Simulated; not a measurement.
Si on an As site in GaAs

These are results of an electronic-structure code, DFT PBEsol, scalar-relativistic, plane waves, PAW, not measurements. Run with 420 eV cutoff, 3×3×3 k-mesh, Gaussian smearing of 0.02 eV, collinear spin in charge 0 alone.

Host crystal, relaxed:

```
Ga As
1.0
     0.00000    2.82898    2.82898
     2.82898    0.00000    2.82898
     2.82898    2.82898    0.00000
Ga As
1 1
Direct
  0.00000 0.00000 0.00000
  0.75000 0.75000 0.75000
```

Supercell of 32 atoms, rows in host cell vectors: 1 1 -3; -3 1 1; 1 1 1. Atoms relax at the host's cell from a start displaced at random by 0.06 Å near the defect, so other minima may exist. The cell is small, so energies carry finite-size errors of tenths of an eV. The host's Kohn–Sham gap is 0.43 eV. Atoms are taken from and returned to the elements' standard states. Charged cells are corrected for image charges with the computed static dielectric tensor (mean 16.2) and aligned with the host's potential at far atoms (alignment terms reach 0.12 eV; the program doubts the alignment in some charges, where it is up to 0.12 eV). No band-filling term is added, and the Fermi level counts from the host's valence band top.

Starting moments were lost in some runs.

Defect: Si on an As site at (0.750, 0.750, 0.750) of the host cell.

(1) What is the formation energy of the neutral defect?

(2) Does the neutral defect carry a moment, and how do its surroundings relax?

(3) Charges 0, -1 were computed. Which is stable where in the gap?

Results:

(1) 1.18 eV.

(2) It adds no moment. The nearest neighbours before are 4 Ga at 2.45 Å; after relaxation the atoms near the site are 4 Ga at 2.38 Å; the largest move is 0.07 Å.

(3) Among the charges computed the stable one is 0 at the valence band top, changing to -1 at 0.16 eV. In charge 0 the cell has partly filled bands: a level of the defect may be part filled, the carrier may sit in the host's bands, or levels may cross between the k points, so transitions that involve it are doubtful. Levels between neighbouring charges: (0/-1) 0.16 eV.

Cost: 3 runs of about 110 core-minutes in all, on Intel Xeon Processor @ 2.10GHz (Emerald Rapids) (shared hosts).